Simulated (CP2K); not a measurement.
# Cu (Fm-3m) in CP2K: notebook

One crystal, Cu, is run at these levels: PBE; tasks: band structure.

Program: CP2K 2026.2. These are calculated values, not measurements. Logs are shortened: lines on timing, memory, paths and dates and some standing lists are left out, and cuts for length are marked.

## (1) The crystal as given

The structure is cubic, space group Fm-3m (No. 225). Conventional cell: a = 3.615 Å, b = 3.615 Å, c = 3.615 Å, α = 90.00°, β = 90.00°, γ = 90.00°. Cu (site symmetry m-3m) has 12 Cu at 2.56 Å as nearest neighbours.

## (2) Band structure, PBE

The input, cu_bands.inp:

```
&GLOBAL
  PROJECT cu_bands
  RUN_TYPE ENERGY_FORCE
  PRINT_LEVEL LOW
&END GLOBAL
&FORCE_EVAL
  METHOD QS
  STRESS_TENSOR ANALYTICAL
  &DFT
    BASIS_SET_FILE_NAME BASIS_MOLOPT
    POTENTIAL_FILE_NAME GTH_POTENTIALS
    &MGRID
      CUTOFF 450
      REL_CUTOFF 60
      NGRIDS 4
    &END MGRID
    &QS
      METHOD GPW
      EPS_DEFAULT 1.0E-10
    &END QS
    &KPOINTS
      SCHEME MONKHORST-PACK 13 13 13
      GAMMA_CENTERED T
      SYMMETRY T
      SYMMETRY_BACKEND SPGLIB
    &END KPOINTS
    &SCF
      SCF_GUESS ATOMIC
      EPS_SCF 1.0E-6
      MAX_SCF 100
      ADDED_MOS 3
      CHOLESKY OFF
      EPS_EIGVAL 1.0E-7
      &DIAGONALIZATION ON
        ALGORITHM STANDARD
      &END DIAGONALIZATION
      &MIXING ON
        METHOD BROYDEN_MIXING
        ALPHA 0.4
        BETA 1.5
        NBUFFER 8
      &END MIXING
      &SMEAR ON
        METHOD FERMI_DIRAC
        ELECTRONIC_TEMPERATURE [K] 580.226
      &END SMEAR
    &END SCF
    &XC
      &XC_FUNCTIONAL PBE
      &END XC_FUNCTIONAL
    &END XC
    &PRINT
      &KPOINTS ON
      &END KPOINTS
      &MULLIKEN ON
      &END MULLIKEN
      &MO ON
        ENERGIES T
        OCCUPATION_NUMBERS T
        &EACH
          QS_SCF 0
        &END EACH
        ADD_LAST NUMERIC
      &END MO
      &BAND_STRUCTURE
        FILE_NAME bands.bs
        ADDED_MOS 6
        &KPOINT_SET
          UNITS B_VECTOR
          NPOINTS 8
          SPECIAL_POINT GAMMA 0.00000000 0.00000000 0.00000000
          SPECIAL_POINT X 0.50000000 0.00000000 0.50000000
          SPECIAL_POINT W 0.50000000 0.25000000 0.75000000
          SPECIAL_POINT K 0.37500000 0.37500000 0.75000000
          SPECIAL_POINT GAMMA 0.00000000 0.00000000 0.00000000
          SPECIAL_POINT L 0.50000000 0.50000000 0.50000000
          SPECIAL_POINT U 0.62500000 0.25000000 0.62500000
          SPECIAL_POINT W 0.50000000 0.25000000 0.75000000
          SPECIAL_POINT L 0.50000000 0.50000000 0.50000000
          SPECIAL_POINT K 0.37500000 0.37500000 0.75000000
        &END KPOINT_SET
        &KPOINT_SET
          UNITS B_VECTOR
          NPOINTS 8
          SPECIAL_POINT U 0.62500000 0.25000000 0.62500000
          SPECIAL_POINT X 0.50000000 0.00000000 0.50000000
        &END KPOINT_SET
      &END BAND_STRUCTURE
    &END PRINT
  &END DFT
  &SUBSYS
    &CELL
      A 2.5561910140 0.0000000000 0.0000000000
      B 1.2780955070 2.2137263550 0.0000000000
      C 1.2780955070 0.7379087850 2.0871212231
      PERIODIC XYZ
    &END CELL
    &COORD
      SCALED
      Cu  0.0000000000 0.0000000000 0.0000000000
    &END COORD
    &KIND Cu
      BASIS_SET SZV-MOLOPT-SR-GTH-q11
      POTENTIAL GTH-PBE-q11
    &END KIND
    &PRINT
      &ATOMIC_COORDINATES ON
      &END ATOMIC_COORDINATES
      &CELL ON
      &END CELL
    &END PRINT
  &END SUBSYS
  &PRINT
    &FORCES ON
    &END FORCES
    &STRESS_TENSOR ON
    &END STRESS_TENSOR
  &END PRINT
&END FORCE_EVAL
```

Potentials or basis: GTH_POTENTIALS Cu GTH-PBE-q11; SZV-MOLOPT-SR-GTH basis.

Started as:

```console
OMP_NUM_THREADS=1 cp2k.psmp -i cu_bands.inp -o cu_bands.out
```

cu_bands.out:

```text

 CP2K| version string:                                       CP2K version 2026.2
 CP2K| Input file name                                              cu_bands.inp

 GLOBAL| Force Environment number                                              1
 GLOBAL| Basis set file name                                        BASIS_MOLOPT
 GLOBAL| Potential file name                                      GTH_POTENTIALS
 GLOBAL| MM Potential file name                                     MM_POTENTIAL
 GLOBAL| Coordinate file name                                      __STD_INPUT__
 GLOBAL| Method name                                                        CP2K
 GLOBAL| Project name                                                   cu_bands
 GLOBAL| Run type                                                   ENERGY_FORCE
 GLOBAL| FFT library                                                       FFTW3
 GLOBAL| Diagonalization library                                       ScaLAPACK
 GLOBAL| Cholesky decomposition library                                ScaLAPACK
 GLOBAL| DGEMM library                                                      BLAS
 GLOBAL| Direct generalized diagonalization requested                          F
 GLOBAL| Matrix multiplication library                                 ScaLAPACK
 GLOBAL| Global print level                                                  LOW
 GLOBAL| Total number of message passing processes                             1
 GLOBAL| Number of threads for this process                                    1
 GLOBAL| CPU model name                                                  UNKNOWN

 CELL| Volume [angstrom^3]:                                            11.810408
 CELL| Vector a [angstrom]:       2.556     0.000     0.000   |a| =     2.556191
 CELL| Vector b [angstrom]:       1.278     2.214     0.000   |b| =     2.556191
 CELL| Vector c [angstrom]:       1.278     0.738     2.087   |c| =     2.556191
 CELL| Angle (b,c), alpha [degree]:                                    60.000000
 CELL| Angle (a,c), beta  [degree]:                                    60.000000
 CELL| Angle (a,b), gamma [degree]:                                    60.000000
 CELL| Numerically orthorhombic:                                              NO
 CELL| Periodicity                                                           XYZ

 CELL_REF| Volume [angstrom^3]:                                        11.810408
 CELL_REF| Vector a [angstrom     2.556     0.000     0.000   |a| =     2.556191
 CELL_REF| Vector b [angstrom     1.278     2.214     0.000   |b| =     2.556191
 CELL_REF| Vector c [angstrom     1.278     0.738     2.087   |c| =     2.556191
 CELL_REF| Angle (b,c), alpha [degree]:                                60.000000
 CELL_REF| Angle (a,c), beta  [degree]:                                60.000000
 CELL_REF| Angle (a,b), gamma [degree]:                                60.000000
 CELL_REF| Numerically orthorhombic:                                          NO
 CELL_REF| Periodicity                                                       XYZ
[... 9 lines left out ...]
 TOTAL NUMBERS AND MAXIMUM NUMBERS

  Total number of            - Atomic kinds:                                   1
                             - Atoms:                                          1
                             - Shell sets:                                     1
                             - Shells:                                         3
                             - Primitive Cartesian functions:                  6
                             - Cartesian basis functions:                     10
                             - Spherical basis functions:                      9

  Maximum angular momentum of the orbital basis functions:                     2

 MODULE QUICKSTEP: ATOMIC COORDINATES IN ANGSTROM

   Atom Kind Element         X             Y             Z       Z(eff)     Mass
      1    1 Cu   29      0.000000      0.000000      0.000000  11.0000  63.5460

 SCF PARAMETERS         Density guess:                                    ATOMIC
                        --------------------------------------------------------
                        max_scf:                                             100
[... 7 lines left out ...]
                        --------------------------------------------------------
                        level_shift [a.u.]:                             0.000000
                        added MOs                                         3    0
                        --------------------------------------------------------
                        Mixing method:                            BROYDEN_MIXING
[... 11 lines left out ...]
 *******************************************************************************
 BRILLOUIN| K-point scheme                                        Monkhorst-Pack
 BRILLOUIN| K-Point grid                                            13   13   13
 BRILLOUIN| Gamma-centered k-point mesh                                     ON
 BRILLOUIN| K-point symmetry accuracy                               0.100000E-05
[... 56 lines left out ...]
 Number of independent orbital functions:                                      9

 SCF WAVEFUNCTION OPTIMIZATION

  Step     Update method      Time    Convergence         Total energy    Change
  ------------------------------------------------------------------------------
     1 NoMix/Diag. 0.40E+00    2.3     0.38016612       -48.1107394904 -4.81E+01
     2 Broy./Diag. 0.40E+00    2.0     0.10237290       -49.3341217530 -1.22E+00
     3 Broy./Diag. 0.40E+00    2.0     0.04892504       -48.4956711972  8.38E-01
     4 Broy./Diag. 0.40E+00    2.0     0.00752865       -48.1252396674  3.70E-01
     5 Broy./Diag. 0.40E+00    2.0     0.00297441       -48.0905455254  3.47E-02
     6 Broy./Diag. 0.40E+00    2.0     0.00091486       -48.1171252445 -2.66E-02
     7 Broy./Diag. 0.40E+00    2.0     0.00064489       -48.1204764780 -3.35E-03
     8 Broy./Diag. 0.40E+00    2.0     0.00004655       -48.1158562867  4.62E-03
     9 Broy./Diag. 0.40E+00    2.0     0.00007263       -48.1159314146 -7.51E-05
    10 Broy./Diag. 0.40E+00    2.0     0.00000503       -48.1164496061 -5.18E-04
    11 Broy./Diag. 0.40E+00    2.0     0.00000290       -48.1164585434 -8.94E-06
    12 Broy./Diag. 0.40E+00    2.0     0.00000010       -48.1164372646  2.13E-05

  *** SCF run converged in    12 steps ***

  Electronic density on regular grids:        -10.9999999522        0.0000000478
  Core density on regular grids:               10.9999999987       -0.0000000013
  Total charge density on r-space grids:        0.0000000464
  Total charge density g-space grids:           0.0000000464

  Overlap energy of the core charge distribution:               0.00000001741095
  Self energy of the core charge distribution:                -64.40277321630049
  Core Hamiltonian energy:                                     21.79790323242494
  Hartree energy:                                               2.25515485465064
  Exchange-correlation energy:                                 -7.76662374484549
  Electronic entropic energy:                                  -0.00009840790773
  Fermi energy:                                                 0.23962605699699

  Total energy:                                               -48.11643726456676
  Total energy (extrapolated to T->0):                        -48.11638806061289

 MO| EIGENVALUES AND OCCUPATION NUMBERS FOR K POINT 1
 MO|
 MO|  Index      Eigenvalue [a.u.]        Eigenvalue [eV]             Occupation
 MO|      1               0.042915               1.167780               2.000000
 MO|      2               0.116027               3.157252               2.000000
 MO|      3               0.116027               3.157253               2.000000
 MO|      4               0.168343               4.580852               2.000000
 MO|      5               0.168343               4.580852               2.000000
 MO|      6               0.186609               5.077877               2.000000
 MO|      7               0.467921              12.732771               0.000000
 MO|      8               1.125671              30.631060               0.000000
 MO|      9               1.125676              30.631194               0.000000
 MO| Sum:                                                              12.000000
 MO| E(Fermi):            0.239626 a.u.          6.520557 eV
[... 181 lines left out ...]
 MO| EIGENVALUES AND OCCUPATION NUMBERS FOR K POINT 14
 MO|
 MO|  Index      Eigenvalue [a.u.]        Eigenvalue [eV]             Occupation
 MO|      1               0.042609               1.159457               2.000000
 MO|      2               0.115144               3.133222               2.000000
 MO|      3               0.119253               3.245044               2.000000
 MO|      4               0.137519               3.742096               2.000000
 MO|      5               0.162693               4.427092               2.000000
 MO|      6               0.192101               5.227323               2.000000
 MO|      7               0.555346              15.111741               0.000000
 MO|      8               1.146509              31.198092               0.000000
 MO|      9               1.150397              31.303895               0.000000
 MO| Sum:                                                              12.000000
 MO| E(Fermi):            0.239626 a.u.          6.520557 eV

 [... the levels of further k-points ...]

 !-----------------------------------------------------------------------------!
                     Mulliken Population Analysis

 #  Atom  Element  Kind  Atomic population                           Net charge
       1     Cu       1         11.000000                              0.000000
 # Total charge                             11.000000                  0.000000

 !-----------------------------------------------------------------------------!

 KPOINTS| Band Structure Calculation
 KPOINTS| Number of k-point sets                                               2
 KPOINTS| Number of added MOs/bands                                            6
 KPOINTS| Number of k-points in set    1                                      73
 KPOINTS| In units of b-vector [2pi/Bohr]
 KPOINTS| Special point     1       GAMMA     0.000000     0.000000     0.000000
 KPOINTS| Special point     2           X     0.500000     0.000000     0.500000
 KPOINTS| Special point     3           W     0.500000     0.250000     0.750000
 KPOINTS| Special point     4           K     0.375000     0.375000     0.750000
 KPOINTS| Special point     5       GAMMA     0.000000     0.000000     0.000000
 KPOINTS| Special point     6           L     0.500000     0.500000     0.500000
 KPOINTS| Special point     7           U     0.625000     0.250000     0.625000
 KPOINTS| Special point     8           W     0.500000     0.250000     0.750000
 KPOINTS| Special point     9           L     0.500000     0.500000     0.500000
 KPOINTS| Special point    10           K     0.375000     0.375000     0.750000
 KPOINTS| Number of k-points in set    2                                       9
 KPOINTS| In units of b-vector [2pi/Bohr]
 KPOINTS| Special point     1           U     0.625000     0.250000     0.625000
 KPOINTS| Special point     2           X     0.500000     0.000000     0.500000

 ENERGY| Total FORCE_EVAL ( QS ) energy [hartree]            -48.116436773056570

 FORCES| Atomic forces [hartree/bohr]
 FORCES|   Atom     x               y               z               |f|
 FORCES|      1 -1.12534748E-14 -5.38574737E-15 -1.30615214E-14   1.80624005E-14
 FORCES| Sum    -1.12534748E-14 -5.38574737E-15 -1.30615214E-14
 FORCES| Total atomic force                                       1.80624005E-14

 STRESS| Analytical stress tensor [bar]
 STRESS|                        x                   y                   z
 STRESS|      x        1.01857588708E+05  -1.20876004223E+01  -8.54288080993E+00
 STRESS|      y       -1.20876004223E+01   1.01871531748E+05  -4.94387303718E+00
 STRESS|      z       -8.54288080993E+00  -4.94387303718E+00   1.01875007286E+05
 STRESS| 1/3 Trace                                             1.01868042581E+05
 STRESS| Determinant                                           1.05709463757E+15

 STRESS| Eigenvectors and eigenvalues of the analytical stress tensor [bar]
 STRESS|                        1                   2                   3
 STRESS| Eigenvalues   1.01847113650E+05   1.01878496778E+05   1.01878517314E+05
 STRESS|      x           0.816271324826     -0.461837457899     -0.346997531329
 STRESS|      y           0.471616048563      0.185910682355      0.861983480656
 STRESS|      z           0.333585711633      0.867262002319     -0.369563515958
```

It took 29 s on 1 thread of Arm Neoverse V2, shared host; peak memory 0.19 GiB.

Results:

```yaml
Free_energy: -1309.3148 eV
Pressure: 10.2 GPa
Band_gap_on_the_k_mesh: none (metal or under the smearing width)
```

Levels at the corners of the path, in eV from the Fermi level:
```tsv
point	band 2	band 3	band 4	band 5	band 6	band 7	band 8	band 9
Γ	-3.32	-3.32	-3.32	-2.52	-2.52	29.70	29.70	29.70
X	-4.70	-1.96	-1.76	-1.76	1.37	13.67	13.67	15.40
W	-3.81	-3.81	-2.55	-1.76	6.36	6.36	9.99	17.47
K	-4.35	-3.04	-2.38	-1.96	4.32	6.11	16.01	16.33
Γ	-3.32	-3.32	-3.32	-2.52	-2.52	29.70	29.70	29.70
L	-3.37	-3.37	-1.92	-1.92	-1.17	5.46	24.04	24.04
U	-4.35	-3.04	-2.38	-1.96	4.32	6.11	16.01	16.33
W	-3.81	-3.81	-2.55	-1.76	6.36	6.36	9.99	17.47
L	-3.37	-3.37	-1.92	-1.92	-1.17	5.46	24.04	24.04
K	-4.35	-3.04	-2.38	-1.96	4.32	6.11	16.01	16.33
U	-4.35	-3.04	-2.38	-1.96	4.32	6.11	16.01	16.33
X	-4.70	-1.96	-1.76	-1.76	1.37	13.67	13.67	15.40
```

Caveat: a minimal basis gives rough bond lengths, pressures and levels; the basis of atomic orbitals isn't converged, which shifts pressures, moduli and gaps.

## (3) Band structure, PBE

Changes to cu_bands.inp since step 2:

```diff
@@ -30,3 +30,3 @@
       MAX_SCF 100
-      ADDED_MOS 3
+      ADDED_MOS 11
       CHOLESKY OFF
@@ -102,3 +102,3 @@
     &KIND Cu
-      BASIS_SET SZV-MOLOPT-SR-GTH-q11
+      BASIS_SET DZVP-MOLOPT-SR-GTH-q11
       POTENTIAL GTH-PBE-q11
```

Potentials or basis: GTH_POTENTIALS Cu GTH-PBE-q11; DZVP-MOLOPT-SR-GTH basis.

Started as:

```console
OMP_NUM_THREADS=1 cp2k.psmp -i cu_bands.inp -o cu_bands.out
```

Wall time 2 min (1 thread of Arm Neoverse V2, shared host); peak memory 0.27 GiB.

The run converged. Its results:

- Free energy: -1309.5754 eV
- Pressure: 4.5 GPa
- Band gap on the k mesh: none (metal or under the smearing width)

Levels at the corners of the path, in eV from the Fermi level:
```tsv
point	band 2	band 3	band 4	band 5	band 6	band 7	band 8	band 9
Γ	-3.28	-3.28	-3.28	-2.48	-2.48	26.44	26.44	26.44
X	-4.67	-1.92	-1.73	-1.73	1.35	7.16	13.24	13.24
W	-3.78	-3.78	-2.52	-1.73	6.18	6.18	8.54	9.06
K	-4.31	-3.01	-2.34	-1.93	4.25	5.72	8.01	15.49
Γ	-3.28	-3.28	-3.28	-2.48	-2.48	26.44	26.44	26.44
L	-3.33	-3.33	-1.89	-1.89	-1.18	3.66	22.32	22.32
U	-4.31	-3.01	-2.34	-1.93	4.25	5.72	8.01	15.49
W	-3.78	-3.78	-2.52	-1.73	6.18	6.18	8.54	9.06
L	-3.33	-3.33	-1.89	-1.89	-1.18	3.66	22.32	22.32
K	-4.31	-3.01	-2.34	-1.93	4.25	5.72	8.01	15.49
U	-4.31	-3.01	-2.34	-1.93	4.25	5.72	8.01	15.49
X	-4.67	-1.92	-1.73	-1.73	1.35	7.16	13.24	13.24
```

Caveat: the basis of atomic orbitals isn't converged, which shifts pressures, moduli and gaps.

(Continued in part 2 of 2.)
